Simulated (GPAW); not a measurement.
Crystal: LaS.

```xyz
2
Lattice="0.0000 2.9270 2.9270 2.9270 0.0000 2.9270 2.9270 2.9270 0.0000" Properties=species:S:1:pos:R:3 pbc="T T T"
La    0.0000    0.0000    0.0000
S     2.9270    2.9270    2.9270
```

```yaml
Program: GPAW 26.7.0
Task: single point
Functional: PBE
Potentials_or_basis: GPAW PAW data sets (gpaw-data 1.2.1)
Cutoff: 800 eV
Basis: pw
k_mesh: 8 × 8 × 8
Occupations: fermi-dirac, width 0.05 eV
Spin: no spin polarisation
```

On this cell: pressure 1.4 GPa; largest force zero by symmetry; band gap on the k mesh none (metal or under the smearing width).

The same run follows on a disturbed copy (atoms moved at random, drawn with an rms of 0.05 Å):

```
CELL_PARAMETERS angstrom
0.00000 2.92700 2.92700
2.92700 0.00000 2.92700
2.92700 2.92700 0.00000
ATOMIC_POSITIONS crystal
La 0.99622 0.01299 0.99032
S 0.51666 0.49436 0.49167
```

Task: What changes?

Result: The energy (extrapolated to zero smearing) moves by +10.8 meV/atom; pressure 1.6 GPa; largest force 0.528 eV/Å; band gap on the k mesh none (metal or under the smearing width).

Forces on the atoms (eV/Å):
```
La  -0.327  0.414  0.034
S    0.327 -0.414 -0.034
```

Stress tensor (GPa, compression positive):
```
 1.60  0.09  0.01
 0.09  1.72 -0.01
 0.01 -0.01  1.39
```

Caveats: one-centre terms of the f shell are cut off.

Of two timed runs behind this (PBE single point; inputs of 2 atoms), the shorter took 35 s of wall time and the longer 2 min, on one thread of Arm Neoverse V1 or Intel Xeon 6975P-C (Granite Rapids). The hosts were shared with other jobs, which can slow a run.
